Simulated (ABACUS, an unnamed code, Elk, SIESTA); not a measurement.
**The equilibrium volume of GaP**

It takes space group F-43m (No. 216, cubic). The conventional cell has a = 5.451 Å, b = 5.451 Å, c = 5.451 Å, α = 90.00°, β = 90.00°, γ = 90.00°. Ga (site symmetry -43m) has 4 P at 2.36 Å as nearest neighbours. P (site symmetry -43m) has 4 Ga at 2.36 Å as nearest neighbours.

```csv
rung,level,program and potentials,cutoff (eV),k mesh,smearing,task,core time,chip,equilibrium volume (Å³/atom),miss,notes
GGA,PBEsol,"unnamed code, all-electron LAPW, scalar-relativistic",-,6 × 6 × 6,fermi-dirac 0.05,relaxation of cell and atoms,14 s,Arm Neoverse V2,20.11,-0.6 %,-
GGA,RPBE,"unnamed code, all-electron LAPW, scalar-relativistic",-,8 × 8 × 8,fermi-dirac 0.05,relaxation of cell and atoms,26 s,Arm Neoverse V2,21.42,+5.8 %,-
GGA,revPBE,"unnamed code, all-electron LAPW, scalar-relativistic",-,8 × 8 × 8,fermi-dirac 0.05,relaxation of cell and atoms,27 s,Arm Neoverse V2,21.26,+5.0 %,-
GGA,BLYP,"unnamed code, all-electron LAPW, scalar-relativistic",-,8 × 8 × 8,fermi-dirac 0.05,relaxation of cell and atoms,29 s,Arm Neoverse V2,21.94,+8.4 %,-
GGA,PBE,"ABACUS, PseudoDojo NC SR 0.4.1 PBE standard, plane waves",1102,8 × 8 × 8,fermi-dirac 0.05,equation of state,-,Intel Xeon 6975P-C Granite Rapids,20.89,+3.2 %,-
LDA,LDA,"SIESTA, files PseudoDojo sr-lda-0.4.1-standard, DZP (energy shift 0.003 Ry; two zetas on semicore shells)",-,8 × 8 × 8,fermi-dirac 0.05,equation of state,-,Arm Neoverse V1,19.71,-2.6 %,atomic basis
LDA,LDA,"Elk, all-electron APW+lo, large basis",-,8 × 8 × 8,fermi-dirac 0.05,equation of state,-,Intel Xeon Skylake/Cascade Lake,(a),?,-
```

Times are single runs on shared hosts, so they are rough; meshes, cutoffs and the tasks' sizes weigh on the time. All rows: no spin polarisation. Smearing widths are in eV. Meshes differ between rows, which moves values too. Meshes are those of the run's cell of 2 atoms unless a note names another. Relaxations start from the cell shown or near it and stop with a little pressure left. Misses use the values as printed. Runs on faulty files, with rough fits or with known faults for this quantity aren't shown. No row holds spin-orbit coupling.

Measured: 20.24 Å³/atom (pmc:10995952, doi:10.1021/acs.cgd.3c01337). The runs are for a static lattice.

Q: Estimate the value left out from the other rows.

A: (a) 19.60 Å³/atom, miss -3.2 %.
